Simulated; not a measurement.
**PaO: LAPW beside PAW**

The same cell of PaO is computed with all-electron LAPW, PAW with frozen cores and all-electron PAW on datasets made for the crystal, to set the results side by side.

Program: an electronic-structure code. Level of theory: DFT PBE, scalar-relativistic. These are calculated values, not measurements.

## 1. Starting point

Symmetry: Fm-3m, No. 225, cubic system. The conventional cell has a = 4.923 Å, b = 4.923 Å, c = 4.923 Å, α = 90.00°, β = 90.00°, γ = 90.00°. Around Pa (site symmetry m-3m) lie 6 O at 2.46 Å. Around O (site symmetry m-3m) lie 6 Pa at 2.46 Å.

As a file:

```cif
data_structure
_symmetry_space_group_name_H-M 'P 1'
_symmetry_Int_Tables_number 1
_cell_length_a 3.4808
_cell_length_b 3.4808
_cell_length_c 3.4808
_cell_angle_alpha 60.000
_cell_angle_beta 60.000
_cell_angle_gamma 60.000
_cell_volume 29.82
loop_
_atom_site_label
_atom_site_type_symbol
_atom_site_fract_x
_atom_site_fract_y
_atom_site_fract_z
_atom_site_occupancy
Pa1 Pa 0.50000 0.50000 0.50000 1
O1 O 0.00000 0.00000 0.00000 1
```

The structure is an experimental refinement, used without relaxation.

Atoms are numbered in the order of the input: Pa1, O2.

## 2. All-electron LAPW

The input, input.yaml:

```yaml
crystal:
  lattice:
    - [0.0, 2.4613, 2.4613]
    - [2.4613, 0.0, 2.4613]
    - [2.4613, 2.4613, 0.0]
  atoms:
    - { symbol: Pa, position: [0.5, 0.5, 0.5] }
    - { symbol: O, position: [0.0, 0.0, 0.0] }
kpoints:
  mp_grid: { grid: [9, 9, 9] }
  band_path:
    path:
      - [0.0, 0.0, 0.0]
      - [0.5, 0.0, 0.5]
      - [0.625, 0.25, 0.625]
      - [0.375, 0.375, 0.75]
      - [0.0, 0.0, 0.0]
      - [0.5, 0.5, 0.5]
      - [0.5, 0.25, 0.75]
      - [0.5, 0.0, 0.5]
    npoints: 8
scf:
  occupations: { method: fermi_dirac, width: 0.03 }
hamiltonian:
  xc: pbe
  pseudopotentials: { kind: all_electron, lapw: { basis_error: 0.00025 } }
output:
  forces: true
  stress: true
  eigenvalues: true
  populations: true
  dos: { projected: true, de: 0.2, e_range: [-14, 8] }
```

Standard output:

```text
Pa: projections on atomic orbitals take those of the free atom 1s2 2s2 2p6 3s2 3p6 3d10 4s2 4p6 4d10 4f14 5s2 5p6 5d10 5f2 6s2 6p6 6d1 7s2, of charge +0.00 (hamiltonian.pseudopotentials.projection_atoms)
O: projections on atomic orbitals take those of the free atom 1s2 2s2 2p4, of charge +0.00 (hamiltonian.pseudopotentials.projection_atoms)
LAPW: plane waves up to 9.414 Å⁻¹, error target 2.5e-4 eV per atom; small_component_spin mean_spin; O in spheres of 1.077 Å, 8 of its electrons in bands, Dirac shells []; Pa in spheres of 1.385 Å, 45 of its electrons in bands, Dirac shells []
band count auto-derived: 36 (N_el = 53.0; filled up to band 27; 32 by the electrons, moments and atoms)
Engine: dft
Pseudopotentials: kind: all_electron
Pseudopotential: Pa, LAPW, valence charge 45, Koelling and Harmon's equation, gaussian nucleus
Pseudopotential: O, LAPW, valence charge 8, Koelling and Harmon's equation, gaussian nucleus
Functional definition: PBE
  parameter kappa = 0.804
  parameter beta = 0.06672455060314922
  exchange = pbe_x(kappa = kappa, mu = beta*pi^2/3)
  correlation = pbe_c(beta = beta)
Crystal: 2 atoms, lattice volume = 29.821 Å³
Basis set: ecut = 337.6495510195254 eV, 411 PW (Γ), exchange–correlation at level 2
Bands: 36, of which v1, the nominal top of the filled ones, is band 27 counted from 1 (26 counted from 0)
Symmetry: 48 space group operations
Space group: Fm-3m (ITA 225), of the structure as read, at distance tolerance 3.1e-5 Å
k-points: 35 of 729
Non-local potential: Pa, projectors of the file, none
Non-local potential: O, projectors of the file, none
Initial density: superposition of atomic densities (chi_scale 0.1, normalization cell, long waves kept (reshape's long-wave potential 0.00 eV rms))
Initial wavefunctions: plane waves of lowest kinetic energy (no species holds an atomic orbital)
Functional: x = pbe(κ = 0.804, μ = 0.2195149727645171), c = pbe(β = 0.06672455060314922)
iter 1 solved again at ethr=8.29e-3 eV; its pass at ethr=1.00e-1 eV (dr2=4.40e0 eV) is discarded
SCF iter   1: F=—  HF=-741952.770232 eV  |F-HF|=—  |Δ(HF+E_count)|=         —  Δρ=1.03e-1  dr2=4.39e0  ethr=8.29e-3  ⟨swp⟩=2.0  Hψ=7452  notcnv=0
preconditioner: auto → Kerker (q_TF=auto, 3.003 Å⁻¹)  [metal: Δε(μ)=0.023 eV  Ē_g=15.871 eV  σ=0.030 eV  W_gap=0.19  n_scr=14 (ndim 8)  ℏωp=28.0 eV  f_vac=0.000  D(μ)=1.64/eV (n_scr^D=14)]
iter 2 solved again at ethr=8.24e-4 eV; its pass at ethr=8.29e-3 eV (dr2=4.37e-1 eV) is discarded
SCF iter   2: F=—  HF=-741950.383604 eV  |F-HF|=—  |Δ(HF+E_count)|=    2.39e0  Δρ=3.82e-2  dr2=4.37e-1  ethr=8.24e-4  ⟨swp⟩=2.0  Hψ=6290  notcnv=0
SCF iter   3: F=—  HF=-741949.397103 eV  |F-HF|=—  |Δ(HF+E_count)|=   9.87e-1  Δρ=2.92e-2  dr2=4.11e-1  ethr=8.24e-4  ⟨swp⟩=3.0  Hψ=3838  notcnv=0
SCF iter   4: F=—  HF=-741949.333632 eV  |F-HF|=—  |Δ(HF+E_count)|=         —  Δρ=7.83e-3  dr2=7.79e-3  ethr=7.75e-4  ⟨swp⟩=2.0  Hψ=3500  notcnv=0
the basis was enlarged: its passes take 666.3 KiB over the memory plan, 1 of 1 planned eigensolver slots
SCF iter   5: F=—  HF=-741949.319938 eV  |F-HF|=—  |Δ(HF+E_count)|=   1.37e-2  Δρ=6.25e-3  dr2=1.76e-2  ethr=1.47e-5  ⟨swp⟩=3.0  Hψ=4010  notcnv=0
SCF iter   6: F=—  HF=-741949.308366 eV  |F-HF|=—  |Δ(HF+E_count)|=   1.16e-2  Δρ=4.78e-3  dr2=1.16e-2  ethr=1.47e-5  ⟨swp⟩=2.0  Hψ=3622  notcnv=0
SCF iter   7: F=—  HF=-741949.303637 eV  |F-HF|=—  |Δ(HF+E_count)|=   4.73e-3  Δρ=1.93e-3  dr2=1.88e-3  ethr=1.47e-5  ⟨swp⟩=2.0  Hψ=3612  notcnv=0
SCF iter   8: F=—  HF=-741949.302681 eV  |F-HF|=—  |Δ(HF+E_count)|=   9.56e-4  Δρ=3.56e-4  dr2=4.79e-5  ethr=3.54e-6  ⟨swp⟩=2.0  Hψ=3625  notcnv=0
SCF iter   9: F=—  HF=-741949.302682 eV  |F-HF|=—  |Δ(HF+E_count)|=   1.63e-6  Δρ=9.44e-5  dr2=2.56e-6  ethr=9.04e-8  ⟨swp⟩=2.0  Hψ=3624  notcnv=0
SCF iter  10: F=—  HF=-741949.302680 eV  |F-HF|=—  |Δ(HF+E_count)|=   2.50e-6  Δρ=2.34e-5  dr2=1.87e-7  ethr=4.84e-9  ⟨swp⟩=2.0  Hψ=3626  notcnv=0
SCF iter  11: F=-741949.302680 eV  HF=-741949.302680 eV  |F-HF|=1.84e-8  |Δ(HF+E_count)|=   9.03e-8  Δρ=8.39e-6  dr2=2.88e-8  ethr=3.53e-10  ⟨swp⟩=2.0  Hψ=3623  notcnv=0
SCF 1 converged in 11 iterations: F = -741949.302680 eV  dr2 = 2.88e-8
NSCF: frozen V_eff on 57 k-points
SCF converged after 11 iterations
Free energy (F): -741949.302680 eV
Harris-Foulkes:  -741949.302680 eV  (|F-HF|=1.84e-8)
Internal energy: -741949.291891 eV  (E = F + TS)
E sigma→0 (E₀):  -741949.297285 eV
Entropy (-TS):   -0.010788 eV (-5.394 meV/atom)
Fermi energy:    26.060206 eV
--- Per-component energies (eV) ---
  E_band       = -7426.617162
  E_kinetic    = 889843.888272
  E_xc         = -12923.760849
  E_electrostatic = -1618869.419314  (all electrons and nuclei)
  E_smearing   = -0.010788  (= −TS)
  E_closure    = 0.000000  (closes the sum)
  E_atoms      = -741931.091663  (free atoms, spherical and without spin; not in F)
  Σ components = -741949.302680   (vs F -741949.302680, Δ=0.00e0)
  Basis errors (estimates in eV, not in F): energy 9.4e-5 per atom: plane waves 8.4e-5 (4.4e-5 summed), levels above the bands 1.2e-49, relativity 2.5e-8, radial functions 1.0e-5, core shells 1.5e-9; eigenvalues (radial functions only) 3.3e-7; not estimated: angular momenta, meshes, grids; target (lapw.basis_error) 2.5e-4; muffin-tin radii O 1.077 Å, Pa 1.385 Å
--- Forces (eV/Å), atoms counted from 1 ---
  atom   1  Pa    -0.00000000    -0.00000000    -0.00000000
  atom   2  O      0.00000000     0.00000000    -0.00000000
  max |Σ_I F_I| component: 2.95e-29 eV/Å
--- Stress (GPa, compression-positive) ---
        1.949384      -0.000000       0.000000
       -0.000000       1.949384      -0.000000
        0.000000      -0.000000       1.949384
  P = ⅓ Tr σ = 1.9494 GPa (19.494 kbar)
--- Band table (eV; the first three rows and the last of 35) ---
  k-point 0: bands = ["-482.6128", "-320.5544", "-320.5544", "-320.5544", "-320.5477", "-320.5477", "-320.5477", "-320.5352", "-265.5576", "-168.2605", "-168.2605", "-168.2605", "-64.4746", "-64.4746", "-64.4378", "-64.4378", "-64.4378", "-16.4013", "5.0809", "8.0268", "8.0268", "8.0268", "19.7657", "19.7657", "19.7657", "25.0344", "25.1994", "26.1499", "26.1499", "26.1499", "27.7197", "27.7197", "27.7197", "28.2170", "28.2170", "28.2170"]
  k-point 1: bands = ["-482.6128", "-320.5544", "-320.5544", "-320.5544", "-320.5477", "-320.5477", "-320.5477", "-320.5352", "-265.5576", "-168.2605", "-168.2605", "-168.2605", "-64.4746", "-64.4746", "-64.4377", "-64.4377", "-64.4377", "-16.3693", "4.6981", "8.0027", "8.0027", "8.2626", "19.4012", "19.5877", "19.5877", "24.6575", "25.9597", "26.1440", "26.1440", "26.7068", "27.7263", "27.7281", "27.7281", "28.1431", "28.1431", "28.2558"]
  k-point 2: bands = ["-482.6128", "-320.5544", "-320.5544", "-320.5544", "-320.5477", "-320.5477", "-320.5477", "-320.5352", "-265.5576", "-168.2605", "-168.2605", "-168.2605", "-64.4746", "-64.4746", "-64.4376", "-64.4375", "-64.4375", "-16.2870", "3.9144", "7.9426", "7.9426", "8.6734", "18.6879", "19.1750", "19.1750", "24.4867", "26.1400", "26.1400", "27.0252", "27.5009", "27.5009", "27.7316", "27.7431", "28.6992", "28.6992", "28.7066"]
  k-point 34: bands = ["-482.6128", "-320.5544", "-320.5544", "-320.5544", "-320.5477", "-320.5477", "-320.5477", "-320.5352", "-265.5576", "-168.2605", "-168.2605", "-168.2605", "-64.4747", "-64.4743", "-64.4374", "-64.4371", "-64.4365", "-16.0364", "3.8595", "6.2250", "6.2890", "8.5390", "18.5805", "20.7307", "20.7845", "24.5797", "25.3987", "26.6055", "26.6400", "27.1104", "27.3097", "27.3217", "28.7387", "29.2547", "30.5907", "33.7725"]
--- Löwdin populations: 2 sites ---
  site symbol       q [e]
     0     Pa     90.6967
     1      O      8.2760
  spilling = 0.000276 (of n_electrons = 99.000000)
```

Wall time 17 s (1 thread, shared host).

In short: pressure 1.95 GPa; no gap.

Levels at the path's labelled points, in eV from the Fermi level:

```csv
point,band 23,band 24,band 25,band 26,band 27,band 28,band 29
Γ,-6.29,-6.29,-6.29,-1.03,-0.86,0.09,0.09
X,-5.54,-5.54,-4.63,-3.70,0.31,0.57,0.80
U,-6.64,-6.37,-4.96,-2.14,0.16,0.17,0.64
K,-6.64,-6.37,-4.96,-2.14,0.16,0.17,0.64
Γ,-6.29,-6.29,-6.29,-1.03,-0.86,0.09,0.09
L,-8.42,-7.58,-7.58,-0.27,0.09,0.09,0.92
W,-7.51,-5.16,-5.16,-1.10,-1.10,0.60,0.60
X,-5.54,-5.54,-4.63,-3.70,0.31,0.57,0.80
```

## 3. PAW with frozen cores

Edit input.yaml of step 2 so:

```diff
@@ -25,3 +25,3 @@
   xc: pbe
-  pseudopotentials: { kind: all_electron, lapw: { basis_error: 0.00025 } }
+  pseudopotentials: { kind: paw }
 output:
@@ -30,3 +30,5 @@
   eigenvalues: true
+  efg: { contact_densities: true }
   populations: true
+  bader: true
   dos: { projected: true, de: 0.2, e_range: [-14, 8] }
```

Standard output:

```text
Pa: projections on atomic orbitals take those of the free atom [Xe 4f14 5d10] 5f2 6s2 6p6 6d1 7s2, of charge +0.00 (hamiltonian.pseudopotentials.projection_atoms); the dataset's partial waves leave at most 6.5e-5 of an orbital's norm unspanned inside its sphere
band count auto-derived: 19 (N_el = 19.0; filled up to band 10; 14 by the electrons, moments and atoms)
Pa: output.efg is read without spin–orbit coupling, which moves field gradients at and beside such atoms by some per cent and up to a factor of two; PAW files take it under magnetization.noncollinear and magnetization.spin_orbit
[... 1 set-up line as earlier in the session ...]
Pseudopotentials: kind: paw
Pseudopotential: Pa, paw, valence charge 13, recommended cutoff 420 eV (normal)
Pseudopotential: O, paw, valence charge 6, recommended cutoff 420 eV (normal)
[... 5 set-up lines as earlier in the session ...]
Crystal: 2 atoms, lattice volume = 29.821 Å³
Basis set: ecut = 420 eV, 561 PW (Γ), exchange–correlation on 48×48×48 points (8 copies of the dense FFT grid, shifted against one another)
Bands: 19, of which v1, the nominal top of the filled ones, is band 10 counted from 1 (9 counted from 0)
[... 2 set-up lines as earlier in the session ...]
k-points: 35 of 729
Non-local potential: Pa, projectors of the file, l = 0: 3, l = 1: 2, l = 2: 2, l = 3: 3
Non-local potential: O, projectors of the file, l = 0: 2, l = 1: 2, l = 2: 1
PAW form: soft (Blöchl's): semilocal exchange-correlation on the pseudo side does not see the compensation charge
PAW one-centre angular grid: Pa, 590 points (default); XC on 64 Gauss nodes
PAW one-centre angular grid: O, 110 points (default); XC on 64 Gauss nodes
Initial density: superposition of atomic densities (neutral atoms: chi_scale 0, normalization atom), corrected by the library's trained network
Initial wavefunctions: pseudopotential atomic-orbital guess
[... 1 set-up line as earlier in the session ...]
SCF iter   1: F=—  HF=-14217.615827 eV  |F-HF|=—  |Δ(HF+E_count)|=         —  Δρ=8.63e-3  dr2=1.47e-2  ethr=1.77e-3  ⟨swp⟩=5.9  Hψ=3127  notcnv=0  defer=1
preconditioner: auto → none  [metal: Δε(μ)=0.078 eV  Ē_g=13.776 eV  σ=0.030 eV  W_gap=0.46  n_scr=8 (ndim 8)  ℏωp=28.0 eV  f_vac=0.000  D(μ)=3.93/eV (n_scr^D=58)  sad-step TF]
SCF iter   2: F=—  HF=-14217.617188 eV  |F-HF|=—  |Δ(HF+E_count)|=   1.36e-3  Δρ=5.70e-3  dr2=7.63e-3  ethr=7.75e-5  ⟨swp⟩=2.0  Hψ=1165  notcnv=0  defer=63
SCF iter   3: F=—  HF=-14217.617074 eV  |F-HF|=—  |Δ(HF+E_count)|=   1.14e-4  Δρ=6.21e-4  dr2=1.49e-4  ethr=4.01e-5  ⟨swp⟩=2.3  Hψ=919  notcnv=0  defer=63
SCF iter   4: F=—  HF=-14217.617049 eV  |F-HF|=—  |Δ(HF+E_count)|=   2.58e-5  Δρ=1.45e-4  dr2=4.23e-6  ethr=7.85e-7  ⟨swp⟩=2.3  Hψ=850  notcnv=0  defer=63
SCF iter   5: F=—  HF=-14217.617048 eV  |F-HF|=—  |Δ(HF+E_count)|=   7.95e-7  Δρ=1.81e-5  dr2=4.89e-8  ethr=2.22e-8  ⟨swp⟩=2.3  Hψ=937  notcnv=0  defer=63
SCF iter   6: F=-14217.617048 eV  HF=-14217.617048 eV  |F-HF|=4.82e-10  |Δ(HF+E_count)|=   6.36e-9  Δρ=3.28e-6  dr2=1.64e-9  ethr=2.57e-10  ⟨swp⟩=6.5  Hψ=2615  notcnv=0
SCF 1 converged in 6 iterations: F = -14217.617048 eV  dr2 = 1.64e-9
NSCF: frozen V_eff on 57 k-points
SCF converged after 6 iterations
Free energy (F): -14217.617048 eV
Harris-Foulkes:  -14217.617048 eV  (|F-HF|=4.82e-10)
Internal energy: -14217.606285 eV  (E = F + TS)
E sigma→0 (E₀):  -14217.611667 eV
Entropy (-TS):   -0.010763 eV (-5.381 meV/atom)
Fermi energy:    20.334842 eV
--- Per-component energies (eV) ---
  E_band       = 102.689286
  E_kinetic    = 428.096364
  E_local      = -513.574036  (includes V_loc(G=0)·N_el)
  E_nonlocal   = 241.895194
  E_hartree    = 180.079220
  E_xc         = -309.941617
  E_vxc        = -274.056953  (∫ρ·V_xc dr)
  E_paw        = -12620.825026  (= ΣΔE_a)
  E_vpaw       = -139.831362  (= ΣTr[D̂ρ^β])
  E_aug_tail   = 0.002433  (compensation charges beyond the density's cutoff)
  E_ewald      = -1623.338816
  E_smearing   = -0.010763  (= −TS)
  E_closure    = 0.000000  (closes the sum)
  Σ components = -14217.617048   (vs F -14217.617048, Δ=0.00e0)
--- Forces (eV/Å), atoms counted from 1 ---
  atom   1  Pa     0.00000000    -0.00000000     0.00000000
  atom   2  O     -0.00000000     0.00000000     0.00000000
  max |Σ_I F_I| component: 1.59e-29 eV/Å
--- Stress (GPa, compression-positive) ---
        1.955714      -0.000000       0.000000
       -0.000000       1.955714      -0.000000
        0.000000       0.000000       1.955714
  P = ⅓ Tr σ = 1.9557 GPa (19.557 kbar)
--- PAW observables at the nuclei: V_zz in 10²¹ V/m², potentials from the cell's mean, atoms counted from 1 ---
  atom   1  Pa V_zz =    -0.000000   η = 0.0000   by run symmetry: forbidden
            electrostatic potential = -20822.327703 V   contact ρ = 33737691.737826 e/Å³
  atom   2  O  V_zz =    -0.000000   η = 0.0000   by run symmetry: forbidden
            electrostatic potential = -637.179339 V   contact ρ = 2158.626288 e/Å³
--- Band table (eV; the first three rows and the last of 35) ---
  k-point 0: bands = ["-22.1277", "-0.6466", "2.3002", "2.3002", "2.3002", "14.0401", "14.0401", "14.0401", "19.3086", "19.4731", "20.4264", "20.4264", "20.4264", "21.9939", "21.9939", "21.9939", "22.4911", "22.4911", "22.4911"]
  k-point 1: bands = ["-22.0957", "-1.0292", "2.2762", "2.2762", "2.5358", "13.6750", "13.8616", "13.8616", "18.9320", "20.2335", "20.4200", "20.4200", "20.9822", "22.0005", "22.0028", "22.0028", "22.4174", "22.4174", "22.5298"]
  k-point 2: bands = ["-22.0134", "-1.8128", "2.2165", "2.2165", "2.9464", "12.9615", "13.4485", "13.4485", "18.7613", "20.4155", "20.4155", "21.2998", "21.7758", "21.7758", "22.0059", "22.0173", "22.9731", "22.9731", "22.9805"]
  k-point 34: bands = ["-21.7626", "-1.8678", "0.4985", "0.5625", "2.8127", "12.8541", "15.0034", "15.0572", "18.8543", "19.6728", "20.8786", "20.9132", "21.3845", "21.5841", "21.5968", "23.0127", "23.5288", "24.8644", "28.0456"]
--- Löwdin populations: 2 sites ---
  site symbol       q [e]
     0     Pa     12.6958
     1      O      6.2639
  spilling = 0.002121 (of n_electrons = 19.000000)
--- Bader charges: 2 sites ---
  site symbol  charge [e]  shift [e]
     0     Pa      1.3946     0.0000
     1      O     -1.3946     0.0000
  estimated error of the sums over rays = 4.7e-4 e
```

It took 11 s on 1 thread, shared host.

Result: pressure 1.96 GPa; no gap.

| atom | Bader charge (e) | basin volume (Å³) |
| --- | --- | --- |
| Pa1 | +1.39 | 19.95 |
| O2 | -1.39 | 9.87 |

## 4. All-electron PAW on datasets made for the crystal

Edit input.yaml of step 3 so:

```diff
@@ -25,3 +25,3 @@
   xc: pbe
-  pseudopotentials: { kind: paw }
+  pseudopotentials: { kind: all_electron, datasets: crystal }
 output:
@@ -31,4 +31 @@
   efg: { contact_densities: true }
-  populations: true
-  bader: true
-  dos: { projected: true, de: 0.2, e_range: [-14, 8] }
```

Standard output (excerpt; [...] marks lines left out):

```text
[...]
band count auto-derived: 22 (N_el = 19.0; filled up to band 10; 14 by the electrons, moments and atoms)
Pa: output.efg is read without spin–orbit coupling, which moves field gradients at and beside such atoms by some per cent and up to a factor of two; PAW files take it under magnetization.noncollinear and magnetization.spin_orbit
[...]
[... 1 set-up line as earlier in the session ...]
Pseudopotential: Pa, paw, valence charge 23, recommended cutoff 320 eV (normal), Koelling and Harmon's equation, gaussian nucleus
Pseudopotential: O, paw, valence charge 6, recommended cutoff 320 eV (normal), Koelling and Harmon's equation, gaussian nucleus
[... 1 set-up line as earlier in the session ...]
[...]
Crystal: 2 atoms, lattice volume = 29.821 Å³
Basis set: ecut = 320 eV, 387 PW (Γ), exchange–correlation on 48×48×48 points (8 copies of the dense FFT grid, shifted against one another)
[...]
--- Stress (GPa, compression-positive) ---
        1.950361       0.000000       0.000000
       -0.000000       1.950361       0.000000
        0.000000      -0.000000       1.950361
  P = ⅓ Tr σ = 1.9504 GPa (19.504 kbar)
  It holds what live shells' own plane waves past their cutoff add
--- PAW observables at the nuclei: V_zz in 10²¹ V/m², potentials from the cell's mean, atoms counted from 1 ---
  atom   1  Pa V_zz =    -0.000000   η = 0.0000   by run symmetry: forbidden
            electrostatic potential = -20822.361326 V   contact ρ = 33706843.020903 e/Å³
  atom   2  O  V_zz =    -0.000000   η = 0.0000   by run symmetry: forbidden
            electrostatic potential = -637.218727 V   contact ρ = 2159.155728 e/Å³
--- Band table (eV; the first three rows and the last of 35) ---
  k-point 0: bands = ["-16.4013", "5.0810", "8.0268", "8.0268", "8.0268", "19.7658", "19.7658", "19.7658", "25.0344", "25.1994", "26.1499", "26.1499", "26.1499", "27.7198", "27.7198", "27.7198", "28.2170", "28.2170", "28.2170", "29.3104"]
[...]
```

It took 13 s on 1 thread, shared host.

Result: pressure 1.95 GPa; no gap.

```
atom  contact density (e/Å³)
 Pa1            3.370684e+07
  O2                2159.156
```

## 5. Comparison

```
          method  pressure (GPa)  SCF cycles, all passes
            LAPW            1.95                      11
             PAW            1.96                       6
crystal datasets            1.95                       9
```

## 6. Summary of results

| quantity | value |
| --- | --- |
| pressure | LAPW 1.95, PAW 1.96, crystal datasets 1.95 GPa |
| gap (LAPW) | none |
| Bader charges (PAW) | Pa1 +1.39, O2 -1.39 e |

In words: At this geometry the cell is under compression of 1.9 GPa, so it would expand if let go. The count of 53 electrons in bands leaves a band partly filled, so there is no gap. Within 0.3 eV of the Fermi level the largest projected share is Pa 5f (83 %). The projection holds only the free atom's occupied shells (Pa 7s, Pa 6p, Pa 6d, Pa 5f, O 2s, O 2p in this range). PAW lies less than 0.01 GPa from LAPW in pressure. LAPW took about 1.5 times as long as PAW (17 s against 11 s, on a shared host and with the outputs that each input asks for). Spin-orbit coupling is left out, though the cell holds Pa; in elements this heavy it can shift bands and gaps by tenths of an eV. The 5f states are treated without spin polarisation or U, which may not suit them. PaO has an odd count of electrons, so a run without spin can force a false metal and spoil its energy.
